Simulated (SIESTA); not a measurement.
Runs of SIESTA 5.4.2 on MnO. The structure is cubic, space group Fm-3m (No. 225). Conventional cell: a = 4.444 Å, b = 4.444 Å, c = 4.444 Å, α = 90.00°, β = 90.00°, γ = 90.00°. Mn (site symmetry m-3m) is surrounded by 6 O at 2.22 Å. O (site symmetry m-3m) is surrounded by 6 Mn at 2.22 Å. 

```csv
fixed moment (μB),pressure (GPa),moment (μB)
3.0,-23.1,3.00
4.0,(a),4.00
2.0,-29.0,2.00
5.0,5.9,5.00
```

Alike in all rows: task single point; level PBE; potentials or basis PseudoDojo 0.4 standard (PBE files), DZP (energy shift 0.003 Ry; two zetas on semicore shells); spin collinear, ferromagnetic start; cell as given; k mesh 10 × 10 × 10; smearing fermi-dirac 0.05 eV; grid cutoff 800 Ry; energy shift 0.003 Ry.

Q: Fill in the values left out.

A: (a) -12.2.

Caveats: short orbitals over semicore shells can move pressures by several GPa; the basis of atomic orbitals isn't converged, which shifts pressures, moduli and gaps; the total moment is fixed, so each spin has its own Fermi level; a cell with one magnetic atom can't hold antiferromagnetic order, which such compounds often take; the moment is held away from its start (some runs); the pressure on the cell as given is tens of GPa (some runs).

Cost: 4 timed runs behind this (PBE single point; inputs of 2 atoms) took 51 to 88 s of wall time each, on one thread of Intel Xeon 6975P-C (Granite Rapids). Launch command of the longest: `siesta < MnO.fdf > MnO.out 2>&1`. The hosts were shared with other jobs, which can slow a run.
